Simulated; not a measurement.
# MgBr2: an axial (c/a) deformation path

The task here is to estimate one member of a computed series from the others.

The COD entry's cell or inner coordinates are ideal or old and differ from later refinements, so a difference from it is no clean test against experiment.

Method: DFT r2SCAN, scalar-relativistic, plane waves, PAW.

### The starting structure

Symmetry: P-3m1, No. 164, trigonal system. Conventional cell: a = 3.810 Å, b = 3.810 Å, c = 6.260 Å, α = 90.00°, β = 90.00°, γ = 120.00°. Mg (site symmetry -3m) has 6 Br at 2.70 Å in its first shell of neighbours. Br (site symmetry 3m) is surrounded by 3 Mg at 2.70 Å.

As a file:

```xyz
3
Lattice="3.8100 0.0000 0.0000 -1.9050 3.2996 0.0000 0.0000 0.0000 6.2600" Properties=species:S:1:pos:R:3 pbc="T T T"
Mg    0.0000    0.0000    0.0000
Br    0.0000    2.1997    1.5650
Br    1.9050    1.0999    4.6950
```

The cell is taken as given, not relaxed at this level.

Set-up of the first run:

File input.yaml:

```yaml
crystal:
  lattice:
    - [3.8100013907, 0.0, 0.0]
    - [-1.9050006953, 3.2995579928, 0.0]
    - [0.0, 0.0, 6.26]
  atoms:
    - { symbol: Mg, position: [0.0, 0.0, 0.0] }
    - { symbol: Br, position: [0.3333333333, 0.6666666667, 0.25] }
    - { symbol: Br, position: [0.6666666667, 0.3333333333, 0.75] }
basis:
  ecutwfc: 500
kpoints:
  mp_grid: { grid: [12, 12, 4] }
hamiltonian:
  xc: r2scan
scf:
  occupations: { method: gaussian, width: 0.05 }
output:
  forces: true
  stress: true
  eigenvalues: true
```

Command:

```
$ dft run input.yaml --threads 1 --pin off --max-ram 2560MiB --backend cpu --events-out ev --progress --plain --runs-dir out
```

Among the steps run: Zero of the scan; At ρ = 0.850; Point ρ = 1.200; At ρ = 0.920; ρ = 1.100; ρ = 0.960; ρ = 1.050; ρ = 0.800; ρ = 1.300.

One of the session's tables, all rows but one given; the rest of the session is left out.

```
    ρ  ΔE (meV/atom)  pressure (GPa)  gap on the mesh (eV)
0.800           72.9            -0.3                  3.83
0.850           35.0            -0.3                  4.18
0.920            4.0            -0.3                  4.65
0.960           -2.1            -0.3                  4.89
1.000            0.0            -0.3                  5.11
1.050              ?               ?                     ?
1.100           40.8            -0.1                  4.86
1.200          130.3             0.2                  4.27
1.300          265.8             0.7                  3.44
```

**Question.** Estimate the row for ρ = 1.050.

Worked estimate for «ΔE (meV/atom)». A straight line through the neighbours (1.000, 0.0) and (1.100, 40.8) gives 0.0 + (40.8 − 0.0) × (1.050 − 1.000) / (1.100 − 1.000) = 20.4; a parabola fitted to 4 rows on both sides gives 14.3.

**Answer.** ΔE (meV/atom): 14.2; pressure (GPa): -0.2; gap on the mesh (eV): 5.05. In «ΔE (meV/atom)» the line misses by +6.2 and the parabola by +0.1.

To keep in mind: Layers here are held mostly by dispersion, which this level lacks, so their spacing and the stiffness across them are unreliable there.

Run times: 9 of the runs behind this (r2SCAN single point; inputs of 3 atoms) took 8.2 to 11 s of wall time each (median 9.4 s), on one thread of Arm Neoverse V2. The hosts were shared, so the times are rough. The program was a development build.
